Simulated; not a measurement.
The system is Fe.

```
Fe
1.0
     2.41537    0.00000    0.00000
     1.20126    2.35867    0.00000
     0.00726   -0.00016    4.27309
Fe
2
Direct
  0.13700 0.22948 0.25000
  0.86300 0.77052 0.75000
```

This isn't the form of Fe at room conditions, which is bcc.

Base run:

```yaml
Program: an electronic-structure code
Functional: PBEsol
Potentials_or_basis: all-electron LAPW, scalar-relativistic
Cutoff: 328 eV
Density_cutoff: 1310 eV
Basis_error_allowed: 0.001 eV/atom
k_mesh: 12 × 11 × 6
Occupations: fermi-dirac, width 0.05 eV
Spin: collinear spin, ferromagnetic start
Starting_moments: "[3.0, 3.0] μB"
Hubbard_terms: Fe d U = 4 eV
```

Its results: pressure 8.4 GPa; net moment 5.70 μB per cell; site moments Fe +2.90 μB; largest force 0.242 eV/Å.

**Question.** The run is repeated on the same cell with these changes: functional from PBEsol to LDA; hubbard terms from Fe d U = 4 eV to none. What comes out?

**Answer.** Pressure -20.3 GPa; net moment 4.86 μB per cell; site moments Fe +2.45 μB; largest force 0.082 eV/Å.

Several settings changed at once, so the effect can't be laid on one alone.

Caveats: the magnetic state may not be the lowest (some runs); U is the effective U less J, on atomic orbitals that reach past the spheres (some runs); the U is typed as a test and isn't derived for this compound (some runs).

Not every run made on this cell is shown here.

Cost: of two timed runs behind this (inputs of 2 atoms), the shorter took 80 s of wall time and the longer 5.5 min, on 2 threads of Arm Neoverse V2 or Intel Xeon 6975P-C (Granite Rapids). Among them: LDA band structure, 80 s. Launch command: `dft run input.yaml --threads 2 --pin off --max-ram 6144MiB --backend cpu --events-out ev --progress --plain --runs-dir out`. The hosts were shared, so the times are rough. The program was a development build.
